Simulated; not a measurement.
Crystal: VH.

```
V H
1.0
     0.00000    1.96375    1.96375
     1.96375    0.00000    1.96375
     1.96375    1.96375    0.00000
V H
1 1
Direct
  0.00000 0.00000 0.00000
  0.50000 0.50000 0.50000
```

The cell comes from a database or a generator and needn't be the stable form of this composition.

Base run:

```yaml
Program: an electronic-structure code
Functional: PBE
Potentials_or_basis: built-in PAW
Cutoff: "420 eV (not typed: the program's choice for these potentials)"
k_mesh: 10 × 10 × 10
Occupations: fermi-dirac, width 0.05 eV
Spin: collinear spin, ferromagnetic start
Starting_moments: "[3.0, 0.0] μB"
Fixed_moment: 3 μB
```

Its results: pressure 37.0 GPa; site moments V +1.86; H +0.11 μB.

Question: The run is repeated on the same cell with these changes: fixed moment from 3 μB to 1.5 μB; moments at the start from [3.0, 0.0] to [1.5, 0.0]. What comes out?

Answer: Pressure 10.4 GPa; site moments V +0.96; H +0.06 μB.

Caveats: the total moment is fixed, so each spin has its own Fermi level; the thresholds are loose for stress; the pressure on the cell as given is tens of GPa (some runs).

Run times: of two timed runs behind this (PBE single point; inputs of 2 atoms), the shorter took 0.76 s of wall time and the longer 0.93 s, on 2 threads of Arm Neoverse V2. The hosts were shared, so the times are rough. The program was a development build.
